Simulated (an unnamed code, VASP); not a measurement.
## Cross-check of ZnO (zincite) between VASP and the unnamed code

Wanted: the spread between two codes on one cell, functional and k mesh. The cell is taken from a series of runs on this material, whose earlier steps may have relaxed, scaled, displaced or heated it; both programs get it as it stands.

Method: plane waves, with VASP 6.6.1 beside it; r2SCAN, in the unnamed code.

## 1. Set-up

Symmetry: P6_3mc, No. 186, hexagonal system. Conventional cell: a = 3.249 Å, b = 3.249 Å, c = 5.206 Å, α = 90.00°, β = 90.00°, γ = 120.00°. Nearest to Zn lie 4 O at 1.98 Å. Nearest to O lie 4 Zn at 1.98 Å. Farther neighbours and most contacts between anions are not listed.

## 2. The unnamed code: single point, r2SCAN

The unnamed code runs on its default PAW (the set named soft_2) files.

With cell and atoms fixed, the geometry can't cause a difference; cores, projectors, grids and the points listed under the comparison can.

Input file input.yaml:

```yaml
crystal:
  lattice:
    - [3.2493078425, 0.0, 0.0]
    - [-1.6246539213, 2.8139831364, 0.0]
    - [0.0, 0.0, 5.205709]
  atoms:
    - { symbol: Zn, position: [0.3333333333, 0.6666666667, 0.4991668338] }
    - { symbol: Zn, position: [0.6666666667, 0.3333333333, -0.0008331662] }
    - { symbol: O, position: [0.6666666667, 0.3333333333, 0.3798431662] }
    - { symbol: O, position: [0.3333333333, 0.6666666667, 0.8798431662] }
kpoints:
  mp_grid: { grid: [9, 9, 6] }
hamiltonian:
  xc: r2scan
scf:
  occupations: { method: gaussian, width: 0.01 }
output:
  forces: true
  stress: true
  eigenvalues: true
  populations: true
```

Run with:

```
> dft run input.yaml --threads 4 --pin off --max-ram 9216MiB --backend cpu --events-out ev --progress --plain --runs-dir out
```

Numbers of over 12 decimals in the logs are rounded to 6 here.

Output:

```text
Engine: dft, aarch64-unknown-linux-gnu
Pseudopotentials: kind: paw
Pseudopotential: Zn, paw, valence charge 12, recommended cutoff 500 eV (meta_gga), Zn.paw
Pseudopotential: O, paw, valence charge 6, recommended cutoff 500 eV (meta_gga), O.paw
Functional definition: r2SCAN
  parameter k0 = 0.174
  parameter k1 = 0.065
  parameter a1 = 4.9479
  exchange = r2scan_x(k0 = k0, k1 = k1, a1 = a1)
  correlation = r2scan_c
Crystal: 4 atoms, lattice volume = 47.598 Å³
Basis set: ecut = 500 eV, 1213 PW (Γ), exchange–correlation on 96×96×160 points (64 copies of the dense FFT grid, shifted against one another)
Bands: 22, of which v1, the nominal top of the filled ones, is band 18 counted from 1 (17 counted from 0)
Symmetry: 12 space group operations
Space group: P63mc (ITA 186), of the structure as read, at distance tolerance 3.6e-5 Å
k-points: 48 of 486 (time reversal used)
Non-local potential: Zn, projectors of the file, l = 0: 2, l = 1: 2, l = 2: 3, l = 3: 1
Non-local potential: O, projectors of the file, l = 0: 2, l = 1: 2, l = 2: 1
PAW form: soft (Blöchl's): semilocal exchange-correlation on the pseudo side does not see the compensation charge
PAW frozen core: Zn, regenerated for the run's functional (the file was generated under x = pbe(κ = 0.804, μ = 0.219515), c = pbe(β = 0.066725))
PAW frozen core: O, regenerated for the run's functional (the file was generated under x = pbe(κ = 0.804, μ = 0.219515), c = pbe(β = 0.066725))
PAW one-centre angular grid: Zn, 590 points (default); XC on 261 of its mesh's 2673 points in the sphere
PAW one-centre angular grid: O, 302 points (default); XC on 160 Gauss nodes
Initial density: superposition of atomic densities (neutral atoms: chi_scale 0, normalization atom), corrected by the library's trained network
Initial wavefunctions: pseudopotential atomic-orbital guess
Functional: x = r2scan, c = r2scan; τ floored in thin density (d = 2e-4 eV/Å³)
SCF iter   1: F=—  HF=-7789.831358 eV  |F-HF|=—  |Δ(HF+E_count)|=         —  Δρ=2.02e-2  dr2=9.46e-2  dr2_τ=9.83e-2  ethr=1.77e-3  ⟨swp⟩=5.9  Hψ=4735  notcnv=0
preconditioner: auto → Resta (q_TF=auto, 2.604 Å⁻¹)  ε∞=6.6  [insulator: Δε(μ)=1.376 eV  Ē_g=13.660 eV  σ=0.010 eV  W_gap=1.00  n_scr=22 (ndim 8)  ℏωp=32.3 eV  f_vac=0.035  D(μ)=0.00/eV (n_scr^D=0)  ε∞_Penn≈6.6]
SCF iter   2: F=—  HF=-7789.854915 eV  |F-HF|=—  |Δ(HF+E_count)|=   2.36e-2  Δρ=4.93e-3  dr2=9.37e-3  dr2_τ=6.74e-4  ethr=2.63e-4  ⟨swp⟩=2.4  Hψ=2425  notcnv=0
SCF iter   3: F=—  HF=-7789.852330 eV  |F-HF|=—  |Δ(HF+E_count)|=   2.59e-3  Δρ=4.75e-3  dr2=5.38e-3  dr2_τ=2.13e-4  ethr=2.60e-5  ⟨swp⟩=2.1  Hψ=2019  notcnv=0
SCF iter   4: F=—  HF=-7789.851142 eV  |F-HF|=—  |Δ(HF+E_count)|=   1.19e-3  Δρ=5.48e-4  dr2=1.15e-4  dr2_τ=2.73e-5  ethr=1.49e-5  ⟨swp⟩=3.0  Hψ=1994  notcnv=0
SCF iter   5: F=—  HF=-7789.851217 eV  |F-HF|=—  |Δ(HF+E_count)|=   7.56e-5  Δρ=2.95e-4  dr2=2.40e-5  dr2_τ=2.08e-6  ethr=3.21e-7  ⟨swp⟩=2.4  Hψ=1904  notcnv=0
SCF iter   6: F=—  HF=-7789.851244 eV  |F-HF|=—  |Δ(HF+E_count)|=   2.61e-5  Δρ=4.67e-5  dr2=1.24e-6  dr2_τ=1.96e-8  ethr=6.66e-8  ⟨swp⟩=2.0  Hψ=1703  notcnv=0
SCF iter   7: F=—  HF=-7789.851244 eV  |F-HF|=—  |Δ(HF+E_count)|=   5.59e-7  Δρ=1.78e-5  dr2=1.31e-7  dr2_τ=8.83e-9  ethr=3.44e-9  ⟨swp⟩=2.0  Hψ=1832  notcnv=0
SCF iter   8: F=-7789.851244 eV  HF=-7789.851244 eV  |F-HF|=4.72e-8  |Δ(HF+E_count)|=   2.27e-8  Δρ=1.17e-5  dr2=6.31e-8  dr2_τ=4.95e-9  ethr=2.78e-10  ⟨swp⟩=5.3  Hψ=4738  notcnv=0
SCF 1 converged in 8 iterations: F = -7789.851244 eV  dr2 = 6.31e-8
  greatest PAW one-centre occupation: 0.987 electrons in one spin orbital (limit 2), on the Zn atom at site 1 (counted from 0), in its partial waves of l = 2
SCF converged after 8 iterations
Free energy (F): -7789.851244 eV
Harris-Foulkes:  -7789.851244 eV  (|F-HF|=4.72e-8)
Internal energy: -7789.851244 eV  (E = F + TS)
E sigma→0 (E₀):  -7789.851244 eV
Fermi energy:    7.466374 eV
--- Per-component energies (eV) ---
  E_band       = 46.462428
  E_kinetic    = 612.386072
  E_local      = -4017.716903  (includes V_loc(G=0)·N_el)
  E_nonlocal   = 1342.574659
  E_hartree    = 1657.662789
  E_xc         = -392.580931
  E_vxc        = -315.523156  (∫ρ·V_xc dr)
  E_paw        = -4029.125234  (= ΣΔE_a)
  E_vpaw       = -909.721103  (= ΣTr[D̂ρ^β])
  E_aug_tail   = 0.001783  (compensation charges beyond the density's cutoff)
  E_vtau       = 19.144444  (kinetic-family band-sum trace: ∫τ·v_τ [+ j·A + Jᵃ·Aᵃ] dr)
  E_ewald      = -2962.624361
  E_core_change = -0.429119  (= ΣΔE_core)
  E_smearing   = -0.000000  (= −TS)
  E_closure    = -0.000000  (closes the sum)
  Σ components = -7789.851244   (vs F -7789.851244, Δ=0.00e0)
--- Forces (eV/Å), atoms counted from 1 ---
  atom   1  Zn    -0.00000000    -0.00000000    -0.01186999
  atom   2  Zn     0.00000000     0.00000000    -0.01186999
  atom   3  O     -0.00000000    -0.00000000     0.01198683
  atom   4  O      0.00000000     0.00000000     0.01198683
  max |Σ_I F_I| component: 2.34e-4 eV/Å
--- Stress (GPa, compression-positive) ---
       -1.388582       0.000000       0.000000
        0.000000      -1.388582       0.000000
        0.000000       0.000000      -0.616243
  P = ⅓ Tr σ = -1.1311 GPa (-11.311 kbar)
--- Band table (eV; the first three rows and the last of 48) ---
  k-point 0: bands = [... 14 lower, 6.0392, 6.7612, 6.8498, 6.8498, 8.0829, 12.6900, 15.7040, 20.5292]
  k-point 1: bands = [... 14 lower, 6.0948, 6.2622, 6.7970, 6.7970, 8.6761, 12.4278, 15.9381, 20.5297]
  k-point 2: bands = [... 14 lower, 6.2460, 6.2460, 6.6516, 6.6516, 9.7071, 11.7361, 16.6087, 19.1789]
  k-point 47: bands = [... 14 lower, 4.1271, 4.1271, 5.5985, 5.5985, 15.3755, 15.3755, 15.5680, 15.5680]
--- Löwdin populations: 4 sites ---
  site symbol       q [e]
     0     Zn     10.5421
     1     Zn     10.5421
     2      O      7.2906
     3      O      7.2906
  spilling = 0.009294 (of n_electrons = 36.000000)
```

Run time: 3.3 s. Hardware: 4 threads of Arm Neoverse V2, shared host; peak memory 0.48 GiB.

The run ends at a pressure of -1.13 GPa, with forces up to 0.012 eV/Å.

## 3. VASP: single point, r2SCAN

The same cell, functional, mesh and smearing now go to VASP, with its own data sets.

Lines of VASP's logs that name or quote its potential files are left out.

Input file INCAR:

```
SYSTEM = ZnO
PREC = Accurate
ENCUT = 660
EDIFF = 1E-06
NELM = 120
ISMEAR = 0
SIGMA = 0.01
LREAL = .FALSE.
ALGO = Normal
METAGGA = R2SCAN
LASPH = .TRUE.
NBANDS = 24
LORBIT = 11
LWAVE = .FALSE.
LCHARG = .FALSE.
ISIF = 2
GGA_COMPAT = .FALSE.
EFERMI = MIDGAP
LMIXTAU = .TRUE.
```

Input file POSCAR:

```
ZnO
1.0
    3.2493078425      0.0000000000      0.0000000000
   -1.6246539213      2.8139831364      0.0000000000
    0.0000000000      0.0000000000      5.2057090000
Zn O
2 2
Direct
    0.3333333334      0.6666666668      0.4991668338
    0.6666666668      0.3333333334      0.9991668338
    0.6666666668      0.3333333334      0.3798431662
    0.3333333334      0.6666666668      0.8798431662
```

Input file KPOINTS:

```
Automatic mesh
0
Gamma
9 9 6
0 0 0
```

The projector-augmented-wave data sets are Zn and O (PBE family, release 64).

Run with:

```
> mpirun -np 1 vasp_std
```

Output:

```text
[banner, memory and clock lines left out]
running    1 mpi-ranks, on    1 nodes
 distrk:  each k-point on    1 cores,    1 groups
 distr:  one band on    1 cores,    1 groups

 POSCAR found type information on POSCAR ZnO
 POSCAR found :  2 types and       4 ions
|                                                                             |
|               ----> ADVICE to this user running VASP <----                  |
|                                                                             |
|     You enforced a specific xc type in the INCAR file but a different       |
|     [... a line on the potential file left out ...]
|     I HOPE YOU KNOW WHAT YOU ARE DOING!                                     |
|                                                                             |

 LDA part: xc-table for (None), standard interpolation
 POSCAR, INCAR and KPOINTS ok, starting setup
 FFT: planning ... GRIDC
 FFT: planning ... GRID_SOFT
 FFT: planning ... GRID
 WAVECAR not read
 entering main loop
       N       E                     dE             d eps       ncg     rms          rms(c)
DAV:   1     0.293978359140E+03    0.29398E+03   -0.21903E+04  2328   0.263E+03
DAV:   2    -0.137440636286E+02   -0.30772E+03   -0.29208E+03  2456   0.482E+02
DAV:   3    -0.460539951237E+02   -0.32310E+02   -0.32039E+02  2664   0.158E+02
DAV:   4    -0.466030613213E+02   -0.54907E+00   -0.54879E+00  2624   0.214E+01
DAV:   5    -0.466061236637E+02   -0.30623E-02   -0.30623E-02  2664   0.154E+00    0.143E+01
DAV:   6    -0.378458737857E+02    0.87602E+01   -0.56459E+00  3288   0.678E+01    0.992E+00
DAV:   7    -0.357554205334E+02    0.20905E+01   -0.34998E+00  2304   0.163E+01    0.512E+00
DAV:   8    -0.391149255339E+02   -0.33595E+01   -0.84509E-01  2744   0.227E+01    0.124E+00
DAV:   9    -0.356614674225E+02    0.34535E+01   -0.83125E-01  2576   0.195E+01    0.119E+00
DAV:  10    -0.362976315853E+02   -0.63616E+00   -0.34650E-01  2304   0.619E+00    0.257E-01
DAV:  11    -0.362989899192E+02   -0.13583E-02   -0.14169E-02  2792   0.118E+00    0.462E-01
DAV:  12    -0.363085826224E+02   -0.95927E-02   -0.69180E-04  2728   0.848E-01    0.308E-01
DAV:  13    -0.363197912908E+02   -0.11209E-01   -0.52236E-03  2552   0.261E+00    0.988E-01
DAV:  14    -0.363460889905E+02   -0.26298E-01   -0.29335E-02  2488   0.459E+00    0.292E+00
[...]
DAV:  22    -0.363296162997E+02   -0.14279E-03   -0.71461E-05  2312   0.945E-02    0.439E-02
DAV:  23    -0.363296448687E+02   -0.28569E-04   -0.10056E-05  2632   0.441E-02    0.316E-02
DAV:  24    -0.363296606533E+02   -0.15785E-04   -0.38847E-06  2320   0.439E-02    0.159E-02
DAV:  25    -0.363296665044E+02   -0.58511E-05   -0.64701E-06  2432   0.387E-02    0.524E-03
DAV:  26    -0.363296689814E+02   -0.24770E-05   -0.60377E-07  1568   0.785E-03    0.383E-03
DAV:  27    -0.363296704610E+02   -0.14796E-05   -0.19496E-07  1184   0.111E-02    0.408E-03
DAV:  28    -0.363296742933E+02   -0.38323E-05   -0.85693E-07  1176   0.173E-02    0.316E-04
DAV:  29    -0.363296739577E+02    0.33562E-06   -0.14823E-07  1176   0.445E-03
   1 F= -.36329674E+02 E0= -.36329674E+02  d E =0.000000E+00
```

Parts of OUTCAR (step 3):

```text
ion  position               nearest neighbor table
   1  0.333  0.667  0.499-   3 1.98   3 1.98   3 1.98   4 1.98
   2  0.667  0.333  0.999-   4 1.98   4 1.98   4 1.98   3 1.98
   3  0.667  0.333  0.380-   1 1.98   1 1.98   1 1.98   2 1.98
   4  0.333  0.667  0.880-   2 1.98   2 1.98   2 1.98   1 1.98

  LATTYP: Found a hexagonal cell.
 ALAT       =     3.2493078425
 C/A-ratio  =     1.6020978166

 Subroutine GETGRP returns: Found 12 space group operations
 (whereof  6 operations were pure point group operations)

The static configuration has the point symmetry C_3v.
 The point group associated with its full space group is C_6v.

 Found     48 irreducible k-points:

   k-points           NKPTS =     48   k-points in BZ     NKDIM =     48   number of bands    NBANDS=     24

   dimension x,y,z NGX =    28 NGY =   28 NGZ =   48
   dimension x,y,z NGXF=    56 NGYF=   56 NGZF=   96

   ENCUT  =  660.0 eV  48.51 Ry    6.96 a.u.   6.81  6.81 10.90*2*pi/ulx,y,z

   NELECT =      36.0000    total number of electrons

 k-points in reciprocal lattice and weights: Automatic mesh
   0.00000000  0.00000000  0.00000000       0.002
   0.11111111  0.00000000  0.00000000       0.012
   0.22222222 -0.00000000  0.00000000       0.012
   0.33333333  0.00000000  0.00000000       0.012
   0.44444444 -0.00000000  0.00000000       0.012
   0.11111111  0.11111111  0.00000000       0.012
   0.22222222  0.11111111  0.00000000       0.025
   0.33333333  0.11111111  0.00000000       0.025
   0.44444444  0.11111111  0.00000000       0.012
[...]
0.33333333  0.22222222  0.50000000       0.025
   0.33333333  0.33333333  0.50000000       0.004

 average (electrostatic) potential at core
       1 -41.3337       2 -41.3337       3 -76.8825       4 -76.8825

 E-fermi :   1.4574

 k-point     1 :       0.0000    0.0000    0.0000
  band No.  band energies     occupation
    ...
     14       0.0295      2.00000
     15       0.0295      2.00000
     16       0.7541      2.00000
     17       0.8415      2.00000
     18       0.8415      2.00000
     19       2.0733      0.00000
     20       6.6695      0.00000
     21       9.6962      0.00000
     22      14.4858      0.00000
     23      14.4858      0.00000
    ...

 k-point     2 :       0.1111    0.0000    0.0000
  band No.  band energies     occupation
    ...
     14      -0.4059      2.00000
     15      -0.1382      2.00000
     16       0.2020      2.00000
     17       0.6704      2.00000
     18       0.7509      2.00000
     19       2.8810      0.00000
     20       7.1810      0.00000
     21       9.6764      0.00000
     22      13.2288      0.00000
     23      14.6264      0.00000
    ...

 k-point     3 :       0.2222   -0.0000    0.0000
  band No.  band energies     occupation
    ...
     14      -1.3965      2.00000
     15      -0.6488      2.00000
     16      -0.5626      2.00000
     17       0.4166      2.00000
     18       0.5093      2.00000
     19       4.2053      0.00000
     20       8.2757      0.00000
     21       9.5988      0.00000
     22      11.4796      0.00000
     23      13.5365      0.00000
    ...

  Total       -0.2231216     -0.2231216     -0.0152046      0.0000000      0.0000000      0.0000000
  in kB       -7.5103479     -7.5103479     -0.5117910      0.0000000      0.0000000      0.0000000
  external PRESSURE =      -5.1774956 kB  Pullay stress =       0.0000000 kB

  energy-cutoff  :      660.00
  volume of cell :       47.60
      direct lattice vectors                 reciprocal lattice vectors
     3.249307842  0.000000000  0.000000000     0.307757851  0.177684078  0.000000000
    -1.624653921  2.813983136  0.000000000     0.000000000  0.355368157  0.000000000
     0.000000000  0.000000000  5.205709000     0.000000000  0.000000000  0.192096792

 POSITION                                       TOTAL-FORCE (eV/Angst)
 -----------------------------------------------------------------------------------
     -0.00000      1.87599      2.59852        -0.000000      0.000000     -0.015098
      1.62465      0.93799      5.20137         0.000000     -0.000000     -0.015098
      1.62465      0.93799      1.97735         0.000000     -0.000000      0.015098
     -0.00000      1.87599      4.58021        -0.000000      0.000000      0.015098
 -----------------------------------------------------------------------------------
    total drift:                                0.000000     -0.000000      0.005152

  FREE ENERGIE OF THE ION-ELECTRON SYSTEM (eV)
  ---------------------------------------------------
  free  energy   TOTEN  =       -36.3296739577 eV

  energy  without entropy=      -36.3296739577  energy(sigma->0) =      -36.32967396

 total charge
# of ion       s       p       d       tot
------------------------------------------
    1        0.436   0.480   9.922  10.837
    2        0.436   0.480   9.922  10.837
    3        1.549   3.488   0.000   5.037
    4        1.549   3.488   0.000   5.037
--------------------------------------------------
tot          3.969   7.936  19.843  31.748

[... 3 further parts left out ...]
```

The run ends at a pressure of -0.52 GPa, with forces up to 0.015 eV/Å.

## 4. Side by side

Known differences besides the potentials themselves: VASP keeps PBE cores, the unnamed code makes them for the functional; the cutoff is 500 eV in the unnamed code and 660 eV in VASP. Total energies have different zeros and are not compared.

The two programs side by side:

| quantity | unnamed code | VASP | difference |
| --- | --- | --- | --- |
| pressure (GPa) | -1.13 | -0.52 | -0.61 |
| gap on the k mesh (eV) | 1.233 | 1.232 | +0.001 |

The largest component of a force difference here is 3 meV/Å. A gap on the mesh is an upper bound, since the band edges may lie between its points.

## 5. Results

| Quantity | Value |
| --- | --- |
| difference in gap on the k mesh (single point, r2SCAN) | 0.0013 eV |
| difference in pressure (single point, r2SCAN) | -0.61 GPa |

What this shows: The difference in pressure is -0.61 GPa (single point, r2SCAN), within the 1 GPa picked in this series as the mark of a large difference. Such differences can come from data sets, numerical settings and the points named under the comparisons, not from the functional's error against experiment.

[Lines on the potential files, build, host, timing and source positions are cut from VASP's logs without a mark.]

[Logs are printed without paths, hosts, clocks, repeated set-up lines and the standing remarks that a program may print on its own settings, such as how far it seeks lower states.]

[Hosts, paths, dates, database ids (printed as entryN), source tags and the programs' standing remarks are cut or masked in the printed files.]

[VASP runs that did not converge can be left out without a line of their own.]
